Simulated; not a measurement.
I need a phonon calculation by linear response of Ca₃GeO, space group Pm-3m. Use the program, Python API. Use: PBEsol, PAW, the default cutoff (420 eV here), 8×8×8 k-points, Fermi-Dirac smearing of 0.1 eV.

Input file `POSCAR`:
```text
Ca3GeO
1.0
   4.72800000    0.00000000    0.00000000
   0.00000000    4.72800000    0.00000000
   0.00000000    0.00000000    4.72800000
Ca Ge O
3 1 1
Direct
   0.50000000    0.50000000    0.00000000
   0.00000000    0.50000000    0.50000000
   0.50000000    0.00000000    0.50000000
   0.00000000    0.00000000    0.00000000
   0.50000000    0.50000000    0.50000000
```

The script, `dfpt_ca3geo.py`:
```python
"""Zone-centre and zone-boundary phonons of Ca3GeO by linear response."""

from pathlib import Path

import dft as az
from ase.io import read
import numpy as np


def main() -> None:
    atoms = read("POSCAR", format="vasp")
    structure = az.Crystal.from_ase(atoms)

    calculation = (
        structure.calculation()
        .functional(az.Functional.PBESOL)
        .occupations("fermi_dirac", width=100 * az.meV)
        .kpoints(8, 8, 8)
        .phonons("dfpt", points=[(0, 0, 0), (0, 0, 0.5), (0.5, 0, 0.5)])
    )
    out = calculation.run(threads=1, runs_dir="runs")
    ph = out.phonons

    for q in ph.qpoints:
        thz = np.asarray(q.omega_inv_cm) / 33.35641
        print("q = ({:.2f}, {:.2f}, {:.2f})".format(*q.q_frac), np.round(thz, 2) + 0.0, "THz")


if __name__ == "__main__":
    main()
```

`python dfpt_ca3geo.py` gives:
```text
DeckWarning: basis.ecutwfc = 420 eV, auto-derived from the records' recommended cutoffs: set by Ca (normal level)
q = (0.00, 0.00, 0.00) [0.   0.   0.   3.06 3.06 3.06 3.91 3.91 3.91 7.68 7.68 7.68 9.38 9.38
 9.38] THz
q = (0.00, 0.00, 0.50) [ 2.78  2.78  2.82  2.82  3.62  3.9   4.43  4.43  5.29  7.19  7.19  7.76
  9.5   9.5  12.07] THz
q = (0.50, 0.00, 0.50) [-1.02  2.84  3.31  3.31  4.19  4.19  4.3   4.3   5.56  6.2   7.13  9.4
  9.6  10.71 10.71] THz
```
(Warnings from the package without file and line.)

Caveats:
- The cell isn't relaxed first, so the values belong to this volume.
- A negative frequency stands for an imaginary mode.
- The structure is a deposited one; some such entries were measured under pressure or heat, so a shift against it needn't be the functional's error alone.
- The structure is taken as given; imaginary modes can come from an unrelaxed or unstable start. Phonons of metals also depend on mesh and smearing.
- Hardware and time: 12 min on 1 thread of Arm Neoverse V2 (shared host), peak memory 1.4 GiB.
